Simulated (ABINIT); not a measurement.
Input of an ABINIT 10.8.3 (patched build) run:

File run.abi:

```
# Datasets: ground state, then fixed potential
ndtset 2

# Pseudopotentials
pp_dirpath "./"
pseudos "Ga.GGA_PBE-JTH.xml, N.GGA_PBE-JTH.xml"

# Structure
acell 3.18 3.18 5.166 Angstrom
rprim
     1.0000000000     0.0000000000     0.0000000000
    -0.5000000000     0.8660254038     0.0000000000
     0.0000000000     0.0000000000     1.0000000000
ntypat 2
znucl 31 7
natom 4
typat 1 1 2 2
xred
     0.6666666667     0.3333333333     0.5000000000
     0.3333333333     0.6666666667     0.0000000000
     0.6666666667     0.3333333333     0.8750000000
     0.3333333333     0.6666666667     0.3750000000

# Plane-wave basis
ecut 25.0
pawecutdg 47.0

# Exchange and correlation
ixc 14

# Bands and occupations
occopt 3
tsmear 0.05 eV

# SCF cycle
nstep 100

# Output
iomode 3
prtwf 0
prteig 0
prtebands 0
enunit 1
prtden1 1
prtvha1 1
prtvclmb1 1
prtpot1 1

# Dataset 1
kptopt1 1
ngkpt1 10 10 5
nshiftk1 1
shiftk1 0.0 0.0 0.0
nband1 22
tolvrs1 1.0e-9

# Dataset 2: bands along G-M-K-G-A-L-H-A
iscf2 -2
getden2 1
nband2 26
nbdbuf2 2
tolwfr2 1.0e-12
kptopt2 -7
ndivsm2 8
prteig2 1
kptbounds2
     0.0000000000     0.0000000000     0.0000000000
     0.5000000000     0.0000000000     0.0000000000
     0.3333333333     0.3333333333     0.0000000000
     0.0000000000     0.0000000000     0.0000000000
     0.0000000000     0.0000000000     0.5000000000
     0.5000000000     0.0000000000     0.5000000000
     0.3333333333     0.3333333333     0.5000000000
     0.0000000000     0.0000000000     0.5000000000
```

Potentials or basis: JTH PAW PBE v2.0.

Run with:

```sh
$ abinit run.abi > log 2>&1
```

(1) Predict the largest force.

(2) What does it give for the band gap on the k mesh?

Answers

(1) 0.142 eV/Å.

(2) 1.99 eV, direct.

Caveat: the PAW data sets were made with another functional, which shifts forces and pressure a little.

**What was measured.**

“Studying electronic properties in GaN without electrical contacts using γ-γ vs e−-γ Perturbed Angular Correlations”, 2019, pmc:6823545 quotes, for a bulk crystal of GaN: band gap 3.503 ± 0.005 eV (direct).

Measured gap of GaN: 3.503 eV (direct; quoted in “Studying electronic properties in GaN without electrical contacts using γ-γ vs e−-γ Perturbed Angular Correlations”, 2019, pmc:6823545). This calculation gives 1.99 eV (-1.52 eV). Spin-orbit coupling on Ga is left out. The value is that of revPBE, without temperature or zero-point motion. Semilocal functionals fall short of measured gaps as a rule.

Run time: the revPBE band structure behind this (4 atoms in its input) took 1.9 min on one thread of Arm Neoverse V2. The host was shared, so the time is rough.
